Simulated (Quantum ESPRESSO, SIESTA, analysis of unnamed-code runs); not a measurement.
## Levels of V_N in GaN (P6_3mc), rung by rung (SIESTA)

Question: at which Fermi levels does V_N in GaN (P6_3mc) change its charge, and how much of the answer depends on the basis and the k-points? The model is a cell of 72 host atoms with 1 N taken out.

Method: SIESTA numerical-orbital DFT, PBEsol, DZP basis, PseudoDojo 0.4.1 potentials converted to PSML; charged supercells in a uniform background, point-charge correction with alignment at far sites, in SIESTA 5.4.2.

The experiments to compare with:

“Momentum selectivity and anisotropy effects in the nitrogen K-edge resonant inelastic X-ray scattering from GaN” (2004, arxiv:cond-mat/0412304) quotes from earlier work for GaN, wurtzite (quoted literature value, sample not specified): band gap (experimental optical band gap (direct, Gamma)) 3.4 eV [Rounded literature optical gap quoted in passing for comparison with the calculation …].

### Step 1. Starting point

The cell holds 71 atoms: 36 Ga and 35 N. Its edges and angles: a = 9.608 Å, b = 9.608 Å, c = 10.426 Å, α = 90.0°, β = 90.0°, γ = 120.0°. It derives from GaN (space group P6_3mc). Nearest the centre at fractional (0.556, 0.444, 0.438): Ga34 at 1.96 Å, Ga26 at 1.96 Å, Ga57 at 1.96 Å, Ga33 at 1.97 Å, N35 at 3.20 Å, N39 at 3.20 Å, N59 at 3.20 Å, N28 at 3.20 Å.

As a file:

```xyz
71
Lattice="9.6085 -0.0017 0.0000 -4.8057 8.3203 0.0000 0.0000 0.0000 10.4264" Properties=species:S:1:pos:R:3 pbc="T T T"
Ga    1.6011    0.9242    2.6012
Ga   -0.0002    1.8487    5.2078
N     1.6011    0.9242    4.5663
N    -0.0002    1.8487    1.9597
Ga    1.6011    0.9242    7.8144
Ga   -0.0002    1.8487   10.4210
N     1.6011    0.9242    9.7795
N    -0.0002    1.8487    7.1729
Ga   -0.0008    3.6976    2.6012
Ga   -1.6021    4.6221    5.2078
N    -0.0008    3.6976    4.5663
N    -1.6021    4.6221    1.9597
Ga   -0.0008    3.6976    7.8144
Ga   -1.6021    4.6221   10.4210
N    -0.0008    3.6976    9.7795
N    -1.6021    4.6221    7.1729
Ga   -1.6027    6.4711    2.6012
Ga   -3.2040    7.3955    5.2078
N    -1.6027    6.4711    4.5663
N    -3.2040    7.3955    1.9597
Ga   -1.6027    6.4711    7.8144
Ga   -3.2040    7.3955   10.4210
N    -1.6027    6.4711    9.7795
N    -3.2040    7.3955    7.1729
Ga    4.8039    0.9236    2.6012
Ga    3.2027    1.8481    5.2078
N     4.8039    0.9236    4.5663
N     3.2027    1.8481    1.9597
Ga    4.8039    0.9236    7.8144
Ga    3.2027    1.8481   10.4210
N     4.8039    0.9236    9.7795
N     3.2027    1.8481    7.1729
Ga    3.2020    3.6971    2.6012
Ga    1.6008    4.6215    5.2078
N     1.6008    4.6215    1.9597
Ga    3.2020    3.6971    7.8144
Ga    1.6008    4.6215   10.4210
N     3.2020    3.6971    9.7795
N     1.6008    4.6215    7.1729
Ga    1.6001    6.4705    2.6012
Ga   -0.0012    7.3950    5.2078
N     1.6001    6.4705    4.5663
N    -0.0012    7.3950    1.9597
Ga    1.6001    6.4705    7.8144
Ga   -0.0012    7.3950   10.4210
N     1.6001    6.4705    9.7795
N    -0.0012    7.3950    7.1729
Ga    8.0067    0.9231    2.6012
Ga    6.4055    1.8475    5.2078
N     8.0067    0.9230    4.5663
N     6.4055    1.8475    1.9597
Ga    8.0067    0.9231    7.8144
Ga    6.4055    1.8475   10.4210
N     8.0067    0.9230    9.7795
N     6.4055    1.8475    7.1729
Ga    6.4048    3.6965    2.6012
Ga    4.8036    4.6210    5.2078
N     6.4048    3.6965    4.5663
N     4.8036    4.6210    1.9597
Ga    6.4048    3.6965    7.8144
Ga    4.8036    4.6210   10.4210
N     6.4048    3.6965    9.7795
N     4.8036    4.6210    7.1729
Ga    4.8029    6.4699    2.6012
Ga    3.2017    7.3944    5.2078
N     4.8029    6.4699    4.5663
N     3.2017    7.3944    1.9597
Ga    4.8029    6.4699    7.8144
Ga    3.2017    7.3944   10.4210
N     4.8029    6.4699    9.7795
N     3.2017    7.3944    7.1729
```

Screening for the image-charge correction: ε∞ = (5.90, 5.90, 6.09), ε0 = (10.22, 10.22, 11.31), from a response run on this crystal (DFPT, PBEsol, Quantum ESPRESSO) at that run's own cell.

The cell's shortest repeat is 9.6 Å.

The primitive cell was relaxed at this level beforehand, to 46.30 Å³.

The defect-free supercell was relaxed beforehand, from displaced atoms: they ended at most 0.01 Å from the sites they started about, so the symmetric structure holds.

### Step 2. Band edges

Levels are counted from the valence top, which comes from the unit cell, dense mesh; the energy of the host comes from the defect-free supercell at the defects' own k-points, so that the host's part of the sampling error cancels.

File host.fdf:

```
SystemName                      GaN
SystemLabel                     host
NumberOfSpecies                 2
NumberOfAtoms                   4
%block ChemicalSpeciesLabel
  1   31 Ga
  2    7 N
%endblock ChemicalSpeciesLabel
LatticeConstant                 1.0 Ang
%block LatticeVectors
     3.202819000    -0.000573000     0.000000000
    -1.601906000     2.773436000     0.000000000
     0.000000000     0.000000000     5.213207000
%endblock LatticeVectors
AtomicCoordinatesFormat         Fractional
%block AtomicCoordinatesAndAtomicSpecies
     0.666630562     0.333369142     0.498961580  1
     0.333369438     0.666630858     0.998961484  1
     0.666630874     0.333369142     0.875909972  2
     0.333369126     0.666630858     0.375910068  2
%endblock AtomicCoordinatesAndAtomicSpecies
%block kgrid.MonkhorstPack
   12   0   0  0.00
    0  12   0  0.00
    0   0   6  0.00
%endblock kgrid.MonkhorstPack
XC.Functional                   GGA
XC.Authors                      PBEsol
PAO.BasisSize                   DZP
PAO.EnergyShift                 0.005 Ry
Mesh.Cutoff                     300 Ry
OccupationFunction              FD
ElectronicTemperature           0.01 eV
MaxSCFIterations                150
SCF.MustConverge                true
SCF.Mixer.Method                Pulay
SCF.Mixer.Weight                0.2
SCF.Mixer.History               10
SCF.DM.Tolerance                1.0e-4
SCF.H.Tolerance                 1.0e-3 eV
WriteForces                     true
Charge.Mulliken                 end
```

Started as:

```console
> OMP_NUM_THREADS=1 siesta host.fdf > host.out
```

The program printed:

```text
Version         : 5.4.2

                           ***********************
                           *  WELCOME TO SIESTA  *
                           ***********************

[...]
reinit: Reading from file host.fdf

reinit: -----------------------------------------------------------------------
reinit: System Name: GaN
reinit: -----------------------------------------------------------------------
reinit: System Label: host
reinit: -----------------------------------------------------------------------

initatom: Reading input for the pseudopotentials and atomic orbitals ----------
Species number:   1 Atomic number:   31 Label: Ga
Species number:   2 Atomic number:    7 Label: N

[... pseudopotential checks and orbital generation ...]

prinput: Basis input

PAO.BasisType split

%block ChemicalSpeciesLabel
    1   31 Ga                      # Species index, atomic number, species label
    2    7 N                       # Species index, atomic number, species label
%endblock ChemicalSpeciesLabel

%block PAO.Basis                 # Define Basis set
# WARNING: This information might be incomplete!
[...]
(Free)E + p*V (eV/cell)    -4718.4940
Target enthalpy (eV/cell)    -4718.4957
[...]
siesta: Final energy (eV):
siesta:  Band Struct. =    -601.886200
siesta:       Kinetic =    3796.423809
siesta:       Hartree =    1186.711169
siesta:         Exch. =   -1214.545394
siesta:         Corr. =     -78.577134
siesta:   Exch.-corr. =   -1293.122528
siesta:  Ion-electron =   -5855.252930
siesta:       Ion-ion =   -2553.255197
siesta:         Total =   -4718.495676
siesta:         Fermi =      -5.456974
[...]
siesta: Stress tensor (static) (eV/Ang**3):
siesta:    -0.000373    0.000314   -0.000000
siesta:     0.000314   -0.000011    0.000000
siesta:    -0.000000    0.000000    0.000276
[...]
siesta: Cell volume =         46.303160 Ang**3
[...]
siesta: Pressure (static):
siesta:                Solid            Molecule  Units
siesta:           0.00000039          0.00000048  Ry/Bohr**3
siesta:           0.00003586          0.00004448  eV/Ang**3
siesta:           0.05745752          0.07125890  kBar
[...]
mulliken: Qtot =       36.000

Mulliken Atomic Populations:
Atom #   charge [q] valence [e]  Species
     1     0.911995   12.088005  Ga
     2     0.911995   12.088005  Ga
     3    -0.911995    5.911995  N
     4    -0.911995    5.911995  N
 Total     0.000000

Job completed
```

The job ended after 39 s (1 MPI rank of Intel Xeon 6975P-C (Granite Rapids), shared host; peak memory 0.26 GiB).

The gap at this level is 1.79 eV.

Test of the sampling: at one point at (¼, ¼, ¼) the host's energy lies 25 meV an atom below its value on the primitive cell's dense mesh, a warning that formation energies at this sampling may be off by tenths of an eV.

(Continued in part 2 of 3.)

[Logs are printed without paths, hosts, clocks, repeated set-up lines and the standing remarks that a program may print on its own settings, such as how far it seeks lower states.]

[Hosts, paths, dates, database ids (printed as entryN), source tags and the programs' standing remarks are cut or masked in the printed files.]

[For some hosts the program warned that the k-mesh of the response run may be too coarse for force constants and the static dielectric constant; such warnings are not shown here.]

[Charge tables in the logs are Mulliken or Hirshfeld populations, whose sizes and signs can differ; where basis functions stand at a vacancy, SIESTA counts their charge against the missing atom's valence.]

[In relaxation paths of CP2K, step 0 can be the structure after the first move, since the trajectory file begins there, and the last row can be the final structure solved once more.]

[This study's Quantum ESPRESSO runs used version 7.5.]
